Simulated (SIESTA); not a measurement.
## TaSe2 in SIESTA: the effect of dispersion

TaSe2:

```
Ta Se
1.0
     1.73590    1.00222    6.73927
    -1.73590    1.00222    6.73927
     0.00000   -2.00445    6.73927
Ta Se
1 2
Direct
  0.99994 0.99994 0.99994
  0.58417 0.58417 0.58417
  0.74889 0.74889 0.74889
```

Measurements of this composition are mostly on another form, of space group No. 194.

Alike in all runs:

| Property | Result |
| --- | --- |
| Program | SIESTA 5.4.2 |
| Task | single point |
| Functional | PBE |
| Potentials or basis | PseudoDojo 0.4 standard (PBE files) |
| Basis | DZP (energy shift 0.003 Ry; two zetas on semicore shells) |
| Grid cutoff | 800 Ry |
| Energy shift | 0.003 Ry |
| k mesh | 9 × 9 × 9 |
| Occupations | fermi-dirac, width 0.05 eV |
| Spin | no spin polarisation |

Problem. One run gave: largest force 0.67 eV/Å. Which dispersion did it use?
A. none
B. D3
C. D3(BJ)
D. D4

Solution. A.

| dispersion | largest force (eV/Å) |
| --- | --- |
| none | 0.67 |
| D3 | 0.70 |
| D3(BJ) | 0.68 |
| D4 | 0.68 |

Time and hardware: 4 timed runs behind this (inputs of 3 atoms) needed 7.5 to 8.4 min of wall time each, on one thread of AMD EPYC 7R43 (Zen 3). Of these: PBE single point, 7.5 min; PBE+D4 single point, 8.4 min. This isn't a like-for-like benchmark. The hosts were shared, so the times are rough.
